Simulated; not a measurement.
TiS2:

```
Ti S
1.0
     3.41200    0.00000    0.00000
    -1.70600    2.95488    0.00000
     0.00000    0.00000    5.69500
Ti S
1 2
Direct
  0.00000 0.00000 0.00000
  0.66667 0.33333 0.75000
  0.33333 0.66667 0.25000
```

| Quantity | Value |
| --- | --- |
| Program | unnamed code |
| Task | relaxation of cell and atoms |
| Functional | RPBE |
| Dispersion | D3(BJ) |
| Potentials or basis | built-in PAW |
| Cutoff | 420 eV (not typed: the program's choice for these potentials) |
| k mesh | 9 × 9 × 5 |
| Occupations | fermi-dirac, width 0.05 eV |
| Spin | no spin polarisation |

At the start: volume 19.14 Å³/atom.

Question: How do energy, volume and symmetry change on relaxing?

Answer: It ends after 8 steps and the volume is 14.20 Å³/atom (-25.8 %); space group P-3m1 (No. 164, to 0.05 Å).

Step by step:
```tsv
step	energy change (eV)	largest force (eV/Å)	volume (Å³)
1	0.0000	0.4844	57.42
2	-0.4235	0.0479	50.93
3	-0.6527	0.2278	44.64
4	-0.6721	0.2327	41.44
5	-0.6867	0.0390	42.93
6	-0.6878	0.0096	42.61
7	-0.6878	0.0005	42.61
8	-0.6852	0.0011	42.61
```

Final structure:
```
Ti S
1.0
     3.09788    0.00000    0.00000
    -1.54894    2.68284    0.00000
     0.00000    0.00000    5.12646
Ti S
1 2
Direct
  0.00000 0.00000 0.00000
  0.66667 0.33333 0.70837
  0.33333 0.66667 0.29163
```

Caveat: the volume moved by over 15 %; the plane-wave basis is chosen anew once the cell has moved, so the energies of steps on either side of that aren't comparable; the volume moved by -26 % from the deposited cell, more than functionals usually miss; pairwise dispersion overbinds metals, which lowers pressure and volume; the PAW data sets come from PBE, with cores solved anew for the run's functional, which leaves a small shift of forces and pressure.

Timing: the RPBE+D3(BJ) cell relaxation behind this (3 atoms in its input) took 3.5 s of wall time on 2 threads of AMD EPYC 9R45 (Zen 5), with a peak memory of 0.45 GiB. Launch command: `dft run input.yaml --threads 2 --pin off --max-ram 5632MiB --backend cpu --events-out ev --progress --plain --runs-dir out`. The host was shared with other jobs. The program was a development build.
